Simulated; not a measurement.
# Structures of ZnF2: which is lowest?

Plane-wave DFT with scalar-relativistic PAW potentials, cutoff 500 eV, Γ-centred meshes chosen by cell and gap, Gaussian smearing with energies taken to zero width. Every cell was relaxed (cell and atoms) in a run of its own, within the symmetry of its start. Functional: r2SCAN.

Relaxed structures (starts from databases or built by putting these elements on another compound's sites):
A. Fm-3m, 3 atoms in the computed cell, a = 4.985 Å; sites (symmetry × multiplicity) Zn m-3m × 4, F -43m × 8; start: built
B. P4_2/mnm, 6 atoms in the computed cell, a = 4.703 Å, c = 3.127 Å; sites (symmetry × multiplicity) Zn m.mm × 2, F m.2m × 4; start: database

Problem. Rank them by energy. Could pressure change the order?

Solution.
| structure | group | E − E(lowest) (meV/atom) | V (Å³/atom) | gap on mesh (eV) |
| --- | --- | --- | --- | --- |
| B | P4_2/mnm | 0.0 | 11.53 | 4.28 |
| A | Fm-3m | 128 | 10.32 | 4.30 |

B is lowest, 128 meV/atom under A. A is denser by 1.20 Å³/atom, so pressure favours it: ΔE/ΔV, with ΔE in eV and 1 eV/Å³ = 160.2 GPa, gives about 17 GPa for equal enthalpy if both cells were rigid; at such pressures compression changes ΔV much, so this is a scale only. Other structures may lie lower than all of these, and vibrations aren't counted.

Timing: of two timed runs behind this (r2SCAN cell relaxation; inputs of 3 to 6 atoms), the shorter took 9.2 s of wall time and the longer 24 s, on one thread of Arm Neoverse V1 or Intel Xeon 6975P-C (Granite Rapids). The hosts were shared, so the times are rough. The program was a development build.
